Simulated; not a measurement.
# SiC with vanadium replacing Si: Gradients and hyperfine constants around a point defect

Defect: vanadium replacing Si, cell charge -1, 48 atoms; a supercell of SiC (wurtzite type, P6_3mc) built from a structure deposited in the COD, with the ions relaxed around the defect (PBE).

```
V Si C
1.0
     6.15200    0.00000    0.00000
    -4.61400    7.99168    0.00000
     0.00000    0.00000   10.09600
V Si C
1 23 24
Cartesian
  -0.0036 1.7831 -0.0357
  -0.0002 1.7758 5.0777
  -1.5363 4.4405 0.0261
  -1.5411 4.4404 5.0741
  -3.0651 7.1144 0.0269
  -3.0738 7.1023 5.0759
  3.0751 1.7607 0.0284
  3.0762 1.7750 5.0760
  1.5397 4.4574 0.0232
  1.5421 4.4433 5.0742
  -0.0144 7.0935 0.0227
  -0.0020 7.0989 5.0771
  1.5268 0.8957 2.5544
  1.5528 0.8814 7.6033
  0.0011 3.5366 2.5513
  0.0009 3.5750 7.6011
  -1.5384 6.2139 2.5465
  -1.5418 6.2105 7.6100
  4.6254 0.8937 2.5523
  4.5981 0.8776 7.6040
  3.0760 3.5471 2.5424
  3.0770 3.5487 7.6053
  1.5384 6.2178 2.5446
  1.5419 6.2177 7.6071
  0.0002 1.7743 2.0139
  -0.0010 1.7778 6.9890
  -1.5372 4.4385 1.9263
  -1.5471 4.4413 6.9620
  -3.0733 7.1048 1.9274
  -3.0754 7.0977 6.9639
  3.0761 1.7706 1.9284
  3.0764 1.7846 6.9581
  1.5386 4.4428 1.9244
  1.5488 4.4447 6.9638
  -0.0027 7.1007 1.9247
  -0.0003 7.0910 6.9670
  1.5448 0.8827 4.4618
  1.6191 0.8369 9.4554
  0.0011 3.5627 4.4611
  0.0052 3.6852 9.4509
  -1.5389 6.2137 4.4442
  -1.5542 6.1971 9.5014
  4.6072 0.8803 4.4615
  4.5276 0.8223 9.4559
  3.0758 3.5501 4.4388
  3.0759 3.5462 9.5003
  1.5391 6.2185 4.4427
  1.5515 6.2348 9.4999
```

Sites (sets of like atoms) are named by element and the number of their first atom in this list.

The defect sits at fractional position (0.1668, 0.2231, 0.9965).

Level of theory: DFT, PBE, plane waves and PAW, scalar-relativistic, collinear spin, 420 eV cutoff, Γ-centred 4×3×2 k-points, Fermi–Dirac smearing 0.01 eV, cell charge -1. Start moments as typed (μB): 2 on each V, none on the rest.

V_zz is the principal component of the electric field gradient with the largest magnitude, η = (V_xx − V_yy)/V_zz and C_Q = eQV_zz/h.

Moments used: Q(51V) = -52.00 mb. A dash for C_Q marks nuclei without such a moment.

A_iso = (2μ₀/3) g_e μB g_N μN ρ_s(0)/(2S h), the Fermi-contact part, from the all-electron spin density at the nucleus; none is given for heavy atoms that carry spin.

The last gradient column comes from a run on the pure host: its own cell of 4 atoms at the same lattice, PBE, 12×12×7 k-points, ions relaxed with PBE. Small differences can come from the two k-meshes. Its pressure is 3 GPa.

(1) List the sites by distance from the defect with their parameters.

Answers

(1) The cell carries 2 unpaired electrons (S = 1).

| site | atoms alike | distance (Å) | to the next image (Å) | V_zz (10²¹ V/m²) | η | C_Q (MHz) | V_zz (η) in the pure host | m (μB) | A_iso (MHz) |
| --- | --- | --- | --- | --- | --- | --- | --- | --- | --- |
| V | 1 | 0.00 | 6.15 | 0.69 | 0.62 | -0.871 | Si 0.34 (0.00) | 1.25 | -80.0 (51V) |
| C38 | 1 | 1.97 | 4.67 | -1.50 | 0.15 | – | 0.20 (0.00) | -0.02 | -10.8 (13C) |
| C44 | 1 | 1.98 | 4.67 | -1.53 | 0.08 | – | 0.20 (0.00) | -0.02 | -11.0 (13C) |
| C40 | 1 | 2.00 | 6.31 | -1.43 | 0.13 | – | 0.20 (0.00) | -0.02 | -10.4 (13C) |
| C25 | 1 | 2.05 | 6.48 | -1.05 | 0.06 | – | 0.20 (0.00) | -0.01 | -12.7 (13C) |
| Si20 | 1 | 3.04 | 5.29 | -0.96 | 0.41 | – | 0.34 (0.00) | 0.01 | -24.2 (29Si) |
| Si16 | 1 | 3.04 | 6.84 | -0.96 | 0.47 | – | 0.34 (0.00) | 0.01 | -22.2 (29Si) |
| Si14 | 1 | 3.05 | 5.29 | -0.90 | 0.39 | – | 0.34 (0.00) | 0.01 | -24.5 (29Si) |
| Si3 | 1 | 3.07 | 5.33 | 1.05 | 0.75 | – | 0.34 (0.00) | 0.01 | -18.4 (29Si) |
| Si6 | 1 | 5.86 | 5.97 | -0.26 | 0.29 | – | 0.34 (0.00) | 0.00 | -0.8 (29Si) |
| C41 | 1 | 6.49 | 6.50 | 0.15 | 0.26 | – | 0.20 (0.00) | 0.00 | 0.5 (13C) |

The nearest sites are listed, then the nearest (where missing) and the farthest of each element: 11 of 48 sites, with |V_zz| up to 1.48 on the others.

Against the pure host, among the host's own atoms, the gradient tensor moves most on C44 at 1.98 Å, by 1.47 along its most changed direction (V_zz from 0.20 to -1.53, now along another axis); on C41, the farthest listed (6.49 Å), it moves by 0.05. On C38, C44, C40 and Si6 the largest value lies along another axis than in the host, so the two V_zz can't be compared directly. On C25, Si20, Si16 and Si14 the defect's part outweighs the host's, and V_zz turns sign along the same axis.

The impurity has 4 C at 1.97–2.05 Å; also 1 C at 3.07 Å.

The defect repeats with the cell of 48 atoms, so it feels its images. Si6 and C41 lie about as near to a second image as to the first, so V_zz and η there (zeros too) aren't those beside a lone defect. The centre was started off its lattice site, so that it could distort. A uniform background compensates the cell's charge. With a gap of 0.3 eV on this mesh, small gradients can still move by 0.1 × 10²¹ V/m² or more as the k-mesh gets denser. Semilocal functionals spread defect spins too far and underestimate core polarisation. Measured constants also hold orbital terms, which on transition-metal ions can be as large as the contact part and opposite in sign.

The relaxation (6 steps) took 6.6 min of wall time (26 min of CPU time) and 3 GiB at its peak, on 4 threads of Arm Neoverse V2 (aarch64; 8 cores open to the job, memory cap 10.0 GiB, no GPU), a shared host with a load of 0.6 a core.
